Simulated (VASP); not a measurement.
InAgS2 under changes of volume

One of the cells (20.860 Å³/atom); the others are scaled copies at fixed shape and fractional positions:

```xyz
4
Lattice="1.9237 1.1106 6.5092 -1.9237 1.1106 6.5092 0.0000 -2.2213 6.5092" Properties=species:S:1:pos:R:3 pbc="T T T"
In    0.0000    0.0000    0.0000
Ag    0.0000    0.0000    9.7638
S     0.0000    0.0000   14.5396
S     0.0000    0.0000    4.9880
```

The cell comes from a database or a generator and needn't be the stable form of this composition.

```yaml
Program: VASP 6.6.1
Functional: PBE
Potentials_or_basis: VASP PAW PBE potentials, release 64 (In_d, Ag, S)
Cutoff: 520 eV
k_mesh: 8 × 8 × 8
Occupations: fermi-dirac, width 0.05 eV
Spin: no spin polarisation
```

```csv
volume (Å³/atom),energy over the lowest point (meV/atom),pressure (GPa),gap on the mesh (eV),largest force (eV/Å)
19.224,?,?,?,?
19.633,5.59,3.0,0.20,0.213
20.042,0.00,1.3,0.20,0.129
20.860,0.95,-1.6,0.19,0.020
21.269,6.60,-2.9,0.18,0.086
21.678,15.20,-3.9,0.17,0.146
```

What does the run at 19.224 Å³/atom give?

Energy over the lowest point 15.89 meV/atom; pressure 5.0 GPa; gap on the mesh 0.20 eV; largest force 0.304 eV/Å.

Worked out: A Birch-Murnaghan fit of order 3 (a polynomial in V^(-2/3)) to the other rows has its minimum at 20.39 Å³/atom with B0 = V·E''(V) = 74 GPa and B' = 4.9 at fixed shape and positions, which overstates the stiffness. It gives 15.90 meV/atom at 19.224 Å³/atom, against the run's 15.89, and -dE/dV = 5.0 GPa, against 5.0. 

Energies are extrapolated to zero smearing.

Caveats: spin-orbit coupling is left out, which moves the levels of the heavy elements.

A mesh can miss the band edges.

Timing: 6 timed runs behind this (PBE equation of state; inputs of 4 atoms) needed 5.1 to 9.8 min of wall time each (median 7.8 min), on one MPI rank of Intel Xeon Platinum 8488C (Sapphire Rapids). Launch command: `mpirun -np 1 vasp_std > vasp.out`. The hosts were shared with other jobs, which can slow a run.
